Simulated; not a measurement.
# LiGa, one cell by several methods

```
CELL_PARAMETERS angstrom
0.00000 3.08450 3.08450
3.08450 0.00000 3.08450
3.08450 3.08450 0.00000
ATOMIC_POSITIONS crystal
Li 0.00000 0.00000 0.00000
Li 0.25000 0.25000 0.25000
Ga 0.50000 0.50000 0.50000
Ga 0.75000 0.75000 0.75000
```

Atom numbers follow the list: Li1, Li2, Ga3, Ga4.

The cell is COD entry 1540165, as deposited and not checked against the literature; nothing was relaxed.

All numbers are computed: DFT, PBE, PAW with the program's default frozen-core files, scalar-relativistic; DFT, PBE, all-electron PAW with datasets made for the crystal, scalar-relativistic; DFT, PBE, all-electron LAPW, scalar-relativistic.

For PAW: a Γ-centred 12×12×12 k mesh, Fermi–Dirac smearing of 0.05 eV, cutoff 420 eV, no spin polarisation. The crystal-made all-electron datasets (AE datasets) take a cutoff of 240 eV at this cell. LAPW targets a basis error of 1 meV/atom. The runs share mesh, smearing and spin set-up. Plane-wave (PAW) pressures include the program's estimate of the Pulay term.

Stress and pressure are positive in compression.

Levels count from the Fermi level.

| quantity | PAW | AE datasets | LAPW |
| --- | --- | --- | --- |
| pressure (GPa) | 1.91 | 1.92 | 1.92 |
| highest filled level at W (eV) | -3.881 | -3.881 | -3.881 |
| lowest empty level at W (eV) | 2.107 | 2.107 | 2.107 |
| highest filled level at U (eV) | -2.847 | -2.847 | -2.847 |
| lowest empty level at U (eV) | 0.075 | 0.075 | 0.075 |
| highest filled level at L (eV) | -0.063 | -0.062 | -0.062 |
| lowest empty level at L (eV) | 0.871 | 0.871 | 0.871 |

PAW's pressure differs from the LAPW value by about 0.01 GPa or less.

Cost: 3 timed runs behind this (inputs of 4 atoms) took 21 to 37 s of wall time each, on one thread of Arm Neoverse V1 (where recorded). Some hosts were shared with other jobs. The program was a development build.
